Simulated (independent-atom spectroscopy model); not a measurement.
# Ca₂NiN₂: microprobe k-ratios

Material: Ca₂NiN₂, density 3.562 g/cm³ (from a cell in the Crystallography Open Database). Simulated microprobe data: single-scattering Monte Carlo (8000 tracks, Dirac elastic cross sections, Joy-Luo stopping), k-ratios against notional pure-element standards, absorption on the way out, no fluorescence or Coster-Kronig feeding. H to Be give no line. Absorption of lines under 1 keV comes from tables that are poor there, so their k-ratios are uncertain by tens of per cent; lines near an edge of the matrix are ill-defined too.

Input settings:

```yaml
task: "epma"
elements: ["Ca", "Ni", "N"]
counts: [2, 1, 2]
density: 3.562   # g/cm^3
beam_energy: 20.0   # keV
take_off_angle: 40   # deg
```

Beam 20 keV at normal incidence, take-off angle 40°.

```
 line  mass share (%)  k-ratio  k / mass fraction  escaping fraction  mean depth (nm)
Ca Kα            48.0    0.466               0.97               0.91              720
Ni Kα            35.2    0.318               0.90               0.96              600
 N Kα            16.8   0.0186               0.11               0.04              860
```

Run: 1.1 s of CPU time on 1 thread of Intel(R) Xeon(R) Processor @ 2.60GHz (shared host), peak memory 0.87 GiB. The time includes the standards where they had not yet been cached.
